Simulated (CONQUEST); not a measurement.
GaAs:

```
As Ga
1.0
     3.99777    0.00000    0.00000
     0.00000    3.99777    0.00000
     0.00000    0.00000    5.65370
As Ga
2 2
Direct
  0.00826 0.50906 0.24884
  0.50826 0.00906 0.74884
  0.48894 0.50016 0.50949
  0.98894 0.00016 0.00949
```

The cell isn't the ideal one: atoms moved at random, drawn with an rms of 0.05 Å.

Base run:

```yaml
Program: CONQUEST 1.3
Functional: PBE
Potentials_or_basis: PseudoDojo NC PBE, DZ, grid cutoff 120 Ha
k_mesh: 7 × 7 × 5
Occupations: fermi-dirac, width 0.05 eV
Spin: no spin polarisation
```

Its results: band gap on the k mesh 0.16 eV; pressure 4.7 GPa; largest force 0.916 eV/Å.

Q: The run is repeated on the same cell with these changes: potentials or basis from PseudoDojo NC PBE, DZ, grid cutoff 120 Ha to PseudoDojo NC PBE, DZP, grid cutoff 100 Ha. What comes out?

A: Band gap on the k mesh 0.22 eV; pressure 4.2 GPa; largest force 0.942 eV/Å.

Caveats: the box holds several primitive cells, so bands are folded and the points are those of the box's own zone; the basis of atomic orbitals isn't converged, which shifts pressures, moduli and gaps; the atomic basis is small (some runs); an odd mesh through Γ misses points on the zone boundary, where band edges often lie (some runs).

Cost: of two timed runs behind this (PBE single point), the shorter took 43 s of wall time and the longer 94 s, on one thread of Intel Xeon Platinum 8259CL (Skylake/Cascade Lake) or Intel Xeon Platinum 8375C (Ice Lake). Launch command: `Conquest`. The hosts were shared with other jobs.
